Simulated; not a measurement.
# TiFe: eigenvalues along the path

```
Ti Fe
1.0
     2.97600    0.00000    0.00000
     0.00000    2.97600    0.00000
     0.00000    0.00000    2.97600
Ti Fe
1 1
Cartesian
  1.4880 1.4880 1.4880
  0.0000 0.0000 0.0000
```

Atom numbers follow the list: Ti1, Fe2.

The cell comes from COD entry 1522778, which wasn't checked; take it as a given geometry.

Method: DFT, PBE, all-electron LAPW, Dirac equation with spin-orbit coupling.

Numerical set-up: a Γ-centred 12×12×12 k mesh, Fermi–Dirac smearing of 0.08 eV, basis error target 1 meV/atom, spin-polarised from start moments Fe2 3 μB, magnetisation along z, ending with a spin moment of 0.00 μB in the cell.

Path points, in fractions of the reciprocal vectors: Γ (0.000, 0.000, 0.000), X (0.000, 0.500, 0.000), M (0.500, 0.500, 0.000), R (0.500, 0.500, 0.500). Levels in eV from the Fermi level; bands 17 to 34, counted from the lowest band of the run. The gap is zero.

```
# k(1/Å) point b17 b18 b19 b20 b21 b22 b23 b24 b25 b26 b27 b28 b29 b30 b31 b32 b33 b34
0.000 Γ -7.36 -7.36 -3.58 -3.58 -3.58 -3.58 -0.96 -0.96 -0.96 -0.96 -0.88 -0.88 1.31 1.31 1.31 1.31 3.13 3.13
0.211 - -7.16 -7.16 -3.48 -3.48 -3.48 -3.48 -0.98 -0.98 -0.95 -0.95 -0.87 -0.87 1.19 1.19 1.35 1.35 2.85 2.85
0.422 - -6.58 -6.58 -3.23 -3.23 -3.20 -3.20 -1.01 -1.01 -0.96 -0.96 -0.77 -0.77 0.84 0.84 1.44 1.44 2.21 2.21
0.633 - -5.68 -5.68 -3.00 -3.00 -2.77 -2.77 -1.04 -1.04 -0.98 -0.98 -0.61 -0.61 0.33 0.33 1.42 1.42 1.56 1.56
0.845 - -4.62 -4.62 -3.03 -3.03 -2.27 -2.27 -1.04 -1.04 -0.98 -0.98 -0.46 -0.46 -0.24 -0.24 1.08 1.08 1.11 1.11
1.056 X -3.74 -3.74 -3.49 -3.49 -1.97 -1.97 -1.03 -1.03 -0.97 -0.97 -0.57 -0.57 -0.40 -0.40 0.89 0.89 0.90 0.90
1.267 - -3.69 -3.69 -3.41 -3.41 -1.99 -1.99 -1.23 -1.23 -1.12 -1.12 -0.71 -0.71 -0.13 -0.13 0.61 0.61 1.28 1.28
1.478 - -3.69 -3.69 -3.31 -3.31 -1.84 -1.84 -1.41 -1.41 -1.23 -1.23 -1.14 -1.14 0.46 0.46 0.54 0.54 1.66 1.66
1.689 - -3.84 -3.84 -3.38 -3.38 -1.73 -1.73 -1.67 -1.67 -1.28 -1.28 -0.49 -0.49 0.42 0.42 1.17 1.17 1.77 1.77
1.900 - -4.03 -4.03 -3.50 -3.50 -1.97 -1.97 -1.94 -1.94 -0.46 -0.46 0.42 0.42 0.43 0.43 1.45 1.45 1.62 1.62
2.111 M -4.10 -4.10 -3.55 -3.55 -2.06 -2.06 -2.03 -2.03 0.11 0.11 0.52 0.52 0.97 0.97 0.98 0.98 1.73 1.73
2.410 - -4.03 -4.03 -3.42 -3.42 -1.94 -1.94 -1.79 -1.79 -0.73 -0.73 -0.32 -0.32 0.88 0.88 1.33 1.33 1.55 1.55
2.708 - -4.57 -4.57 -3.03 -3.03 -1.87 -1.87 -1.67 -1.67 -1.22 -1.22 -1.12 -1.12 0.82 0.82 1.14 1.14 1.41 1.41
3.007 - -5.88 -5.88 -3.02 -3.02 -2.79 -2.79 -1.33 -1.33 -1.15 -1.15 -0.63 -0.63 1.00 1.00 1.36 1.36 1.44 1.44
3.306 - -6.96 -6.96 -3.39 -3.39 -3.38 -3.38 -1.05 -1.05 -0.98 -0.98 -0.78 -0.78 1.17 1.17 1.32 1.32 2.55 2.55
3.604 Γ -7.36 -7.36 -3.58 -3.58 -3.58 -3.58 -0.96 -0.96 -0.96 -0.96 -0.88 -0.88 1.31 1.31 1.31 1.31 3.13 3.13
3.970 - -6.77 -6.77 -3.29 -3.29 -3.29 -3.29 -1.09 -1.09 -1.06 -1.06 -0.71 -0.71 1.23 1.23 1.24 1.24 2.11 2.11
4.336 - -5.21 -5.21 -2.60 -2.60 -2.60 -2.60 -1.49 -1.49 -1.48 -1.48 -1.15 -1.15 1.25 1.25 1.27 1.27 1.72 1.72
4.701 - -3.29 -3.29 -2.26 -2.26 -1.98 -1.98 -1.98 -1.98 -1.92 -1.92 -1.89 -1.89 0.97 0.97 0.98 0.98 2.22 2.22
5.067 - -2.46 -2.46 -2.12 -2.12 -2.12 -2.12 -1.95 -1.95 -1.73 -1.73 -1.73 -1.73 0.37 0.37 0.39 0.39 3.04 3.04
5.433 R -2.06 -2.06 -2.06 -2.06 -2.03 -2.03 -1.85 -1.85 -1.80 -1.80 -1.80 -1.80 0.15 0.15 0.15 0.15 3.46 3.46
5.731 - -2.35 -2.35 -2.30 -2.30 -2.06 -2.06 -1.92 -1.92 -1.77 -1.77 -1.49 -1.49 0.22 0.22 0.35 0.35 3.05 3.05
6.030 - -2.86 -2.86 -2.59 -2.59 -2.08 -2.08 -2.02 -2.02 -1.69 -1.69 -1.18 -1.18 0.37 0.37 0.72 0.72 2.15 2.15
6.328 - -3.33 -3.33 -2.92 -2.92 -2.11 -2.11 -1.86 -1.86 -1.45 -1.45 -1.11 -1.11 0.54 0.54 0.94 0.94 1.12 1.12
6.627 - -3.63 -3.63 -3.31 -3.31 -2.03 -2.03 -1.47 -1.47 -1.06 -1.06 -0.91 -0.91 0.12 0.12 0.68 0.68 0.96 0.96
6.926 X -3.74 -3.74 -3.49 -3.49 -1.97 -1.97 -1.03 -1.03 -0.97 -0.97 -0.57 -0.57 -0.40 -0.40 0.89 0.89 0.90 0.90
8.418 R -2.06 -2.06 -2.06 -2.06 -2.03 -2.03 -1.85 -1.85 -1.80 -1.80 -1.80 -1.80 0.15 0.15 0.15 0.15 3.46 3.46
8.630 - -2.19 -2.19 -2.17 -2.17 -2.13 -2.13 -2.12 -2.12 -1.57 -1.57 -1.54 -1.54 0.15 0.15 0.27 0.27 3.19 3.19
8.841 - -2.83 -2.83 -2.55 -2.55 -2.18 -2.18 -2.15 -2.15 -1.04 -1.04 -1.01 -1.01 0.14 0.14 0.43 0.43 2.63 2.63
9.052 - -3.49 -3.49 -3.02 -3.02 -2.14 -2.14 -2.11 -2.11 -0.32 -0.32 -0.30 -0.30 0.13 0.13 0.51 0.51 2.13 2.13
9.263 - -3.94 -3.94 -3.40 -3.40 -2.09 -2.09 -2.05 -2.05 0.12 0.12 0.48 0.48 0.50 0.50 0.53 0.53 1.83 1.83
9.474 M -4.10 -4.10 -3.55 -3.55 -2.06 -2.06 -2.03 -2.03 0.11 0.11 0.52 0.52 0.97 0.97 0.98 0.98 1.73 1.73
```

The run behind this (2 atoms in its input) needed 9.5 min on one thread (processor not recorded). The program was a development build.
